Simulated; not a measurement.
# An elastic constant from a strain scan in SiO2

Computed with DFT PBE, scalar-relativistic, plane waves, PAW. The runs took a 420 eV cutoff, a Γ-centred 6×6×4 mesh and Gaussian smearing (0.05 eV). No spin polarisation. Energies are free energies at this smearing, counted from the undisturbed cell; pressure is positive in compression.

Reference structure (relaxed at this level; this form isn't the usual structure):

```
Si O
1.0
     5.10490    0.00000    0.00000
    -2.55245    4.42097    0.00000
     0.00000    0.00000    5.58469
Si O
3 6
Direct
  0.50000 0.00000 0.00000
  0.50000 0.50000 0.33333
  0.00000 0.50000 0.66667
  0.41593 0.20796 0.16667
  0.20796 0.41593 0.50000
  0.79204 0.20796 0.83333
  0.58407 0.79204 0.16667
  0.79204 0.58407 0.50000
  0.20796 0.79204 0.83333
```

The cell is strained by ε times the Voigt pattern (1, 0, 0, 0, 0, 0) (xx, yy, zz, yz, xz, xy; engineering shear) with fractional coordinates fixed. The cell holds 9 atoms in V0 = 126.04 Å³. The stress column is τ = (1/V0) dE/dε, got from the stress tensor σ (compression positive) at each point as −det(1 + εP) σ : P(1 + εP)⁻¹, with P the pattern as a tensor.

```csv
ε,ΔE (meV/atom),τ (GPa)
-0.0400,21.781,-12.752
-0.0300,12.094,-9.375
-0.0200,5.348,-6.129
-0.0100,1.342,-3.015
0.0000,0.000,-0.025
0.0100,1.242,2.842
0.0200,4.950,5.592
0.0300,10.967,8.225
0.0350,14.862,9.500
0.0400,?,?
```

Q: Which combination of elastic constants does this scan measure, and how large is it?

A: For small ε, τ = τ0 + Kε with K = pᵀCp, which for this pattern is C11 in the Cartesian frame shown. The parabola through τ at ε = -0.0100, 0 and 0.0100 has slope K = 293 GPa at zero. The energies per cell, E = NΔE, of the same two points give K = 2[E(ε₊)/ε₊ − E(ε₋)/ε₋]/[(ε₊ − ε₋)V0] = 296 GPa, in agreement. These are clamped-ion values.

Q: Predict the withheld row at ε = 0.0400 from the harmonic law, and compare.

A: ΔE = V0(τ0 ε + Kε²/2)/N = 20.389 meV/atom and τ = 11.69 GPa. The calculation gives 19.286 meV/atom and 10.75 GPa: the energy lies 5 % below the harmonic value, as bonds soften when stretched.

Forces appear on the atoms along this scan, and letting them relax would lower the energy and soften the response.

Cost: 10 of the runs behind this (PBE single point; inputs of 9 atoms) took 5.2 to 8 s of wall time each (median 6.7 s), on 2 threads of Arm Neoverse V1. Launch command: `dft run input.yaml --threads 2 --pin off --max-ram 5120MiB --backend cpu --events-out ev --progress --plain --runs-dir out`. The hosts were shared with other jobs. The program was a development build.
